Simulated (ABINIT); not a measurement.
Runs of ABINIT 10.8.3 (patched build) on TlBi2. The structure is hexagonal, space group P6/mmm (No. 191). Conventional cell: a = 5.709 Å, b = 5.709 Å, c = 3.394 Å, α = 90.00°, β = 90.00°, γ = 120.00°. Bi (site symmetry -6m2) has 5 Bi at 3.30 to 3.39 Å and 6 Tl at 3.71 Å as nearest neighbours. Tl (site symmetry 6/mmm) is surrounded by 2 Tl at 3.39 Å and 12 Bi at 3.71 Å. The cell is a database's computed one.

```tsv
task	level	potentials or basis	cell	k mesh	cutoff (eV)	smearing	bands in the sums	broadening (eV)	scissor shift (eV)	tensor components	cell freedom (optcell)	gap on the mesh (eV)	pressure (GPa)	relaxed volume (Å³/atom)
optical spectrum	LDA	PseudoDojo NC SR LDA v0.4 stringent	as given	10 × 10 × 12, shifted	925	gaussian 0.1 eV	40	0.1	0	[11, 33]	-	-	-5.2	-
relaxation of cell and atoms	PBEsol	PseudoDojo NC SR PBEsol v0.4.1 standard	relaxed	4 × 4 × 6	898	fermi-dirac 0.05 eV	-	-	-	-	2	none	0.0	(a)
single point	LDA	PseudoDojo NC SR LDA v0.4 stringent	as given	4 × 4 × 6	925	fermi-dirac 0.05 eV	-	-	-	-	-	none	-4.8	-
relaxation of cell and atoms	LDA	JTH PAW LDA v2.0	relaxed	4 × 4 × 6	816	fermi-dirac 0.05 eV	-	-	-	-	2	none	0.0	29.91
```

Alike in all rows: no spin polarisation.

Fill in the values left out.

(a) 30.88.

Caveats: spin-orbit coupling is left out, which moves the levels of the heavy elements; the intraband (Drude) term is left out (some runs); spectra need much finer meshes, so this one isn't converged (some runs).

A k mesh can miss the band edges, and the runs leave out spin-orbit coupling on Bi, Tl.

A gap of «none» marks a metal or a gap under the smearing width.

Not every run made on this cell is shown here.

Timing: 4 timed runs behind this (inputs of 3 atoms) took 42 s to 16 min of wall time each, on 1 to 4 threads or MPI ranks of Arm Neoverse V1 or Arm Neoverse V2. Among them: LDA single point, 42 s on 4 MPI ranks; PBEsol cell relaxation, 3.8 min on 4 MPI ranks; LDA cell relaxation, 16 min on one thread. Launch command of the longest: `abinit run.abi > log 2>&1`. This isn't a like-for-like benchmark. The hosts were shared with other jobs.
